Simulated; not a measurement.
The system is LuNiC2.

```
Lu Ni C
1.0
     3.44770    0.00000    0.00000
     0.00000    2.22836    2.95700
     0.00000   -2.22836    2.95700
Lu Ni C
1 1 2
Direct
  0.00000 0.99823 0.99823
  0.50000 0.38891 0.38891
  0.50000 0.54479 0.85307
  0.50000 0.85307 0.54479
```

The cell is a database's computed one.

Base run:

```yaml
Program: an electronic-structure code
Functional: PBEsol
Potentials_or_basis: all-electron LAPW, scalar-relativistic
Cutoff: 513 eV
Density_cutoff: 2053 eV
Basis_error_allowed: 0.002 eV/atom
k_mesh: 8 × 8 × 8
Occupations: fermi-dirac, width 0.05 eV
Spin: collinear spin, ferromagnetic start
Starting_moments: "[0.0, 1.0, 0.0, 0.0] μB"
```

Its results: pressure -2.4 GPa; net moment 0.00 μB per cell; largest force 0.162 eV/Å.

Problem. The run is repeated on the same cell with these changes: functional from PBEsol to LDA. What comes out?

Solution. Pressure -8.0 GPa; net moment 0.00 μB per cell; largest force 0.096 eV/Å.

LDA binds more tightly than PBEsol, so the same cell stands under less pressure.

Not every run made on this cell is shown here.

Wall time of the runs with 4 atoms in the input: LDA band structure, 3.3 min; PBEsol band structure, 3.4 min. They ran on 4 threads of Arm Neoverse V1. Each time covers all that its run computed. The hosts were shared, and the program was a development build.
